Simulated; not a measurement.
SiO2:

```xyz
12
Lattice="5.0691 0.0000 0.0000 -2.5345 4.3899 0.0000 0.0000 0.0000 8.5585" Properties=species:S:1:pos:R:3 pbc="T T T"
Si    0.0000    2.9266    3.7411
Si    0.0000    2.9266    0.5381
Si    2.5345    1.4633    4.8174
Si    2.5345    1.4633    8.0204
O     2.1354    0.0000    0.0000
O     0.0000    2.9266    2.1396
O     2.5345    1.4633    6.4189
O    -1.4668    2.5406    4.2792
O     1.4668    2.5406    0.0000
O     2.9337    0.0000    4.2792
O     1.0677    1.8493    4.2792
O    -1.0677    1.8493    0.0000
```

The cell comes from a database or a generator and needn't be the stable form of this composition.

Base run:

* Program: an electronic-structure code
* Functional: LDA
* Potentials or basis: built-in PAW
* Cutoff: 420 eV
* Density cutoff: 1680 eV
* k mesh: 6 × 6 × 3
* Occupations: fermi-dirac, width 0.05 eV
* Spin: no spin polarisation

Its results: band gap on the k mesh 5.41 eV, indirect (least direct gap 5.43 eV); pressure -1.4 GPa; largest force 0.058 eV/Å.

Problem. After a change of settings the same cell gave: band gap on the k mesh 5.63 eV, indirect (least direct gap 5.64 eV); pressure 2.0 GPa; largest force 0.144 eV/Å. Which change was it?
A. functional from LDA to PBEsol
B. functional from LDA to r2SCAN; cutoff from 420 eV to 500 eV; density cutoff from 1680 eV to 2000 eV
C. k mesh from 6 × 6 × 3 to 6 × 6 × 4; occupations from fermi-dirac, width 0.05 eV to fixed; potential files from those of the base run to others of the same set

Solution. A.

PBEsol binds less tightly than LDA, so the same cell stands under more pressure.

Caveats: odd divisions of the mesh miss points on the zone boundary, where band edges often lie, so the gap on the mesh can be too wide; the PAW data sets come from PBE, with cores solved anew for the run's functional, which leaves a small shift of forces and pressure; the density of states is complete only up to the lowest level of the last band computed.

Not every run made on this cell is shown here.

Time and hardware: 5 timed runs behind this (inputs of 12 atoms) took 10 to 34 s of wall time each (median 20 s), on 2 to 4 threads of AMD EPYC 7R13 (Zen 3) or Arm Neoverse V1, plus one NVIDIA H100 GPU for 2 of the runs. For example: LDA band structure, 10 s on one NVIDIA H100 GPU, with 2 threads. Launch command of the longest: `dft run input.yaml --threads 4 --pin off --max-ram 11264MiB --backend cpu --events-out ev --progress --plain --runs-dir out`. The hosts were shared, and the program was a development build.
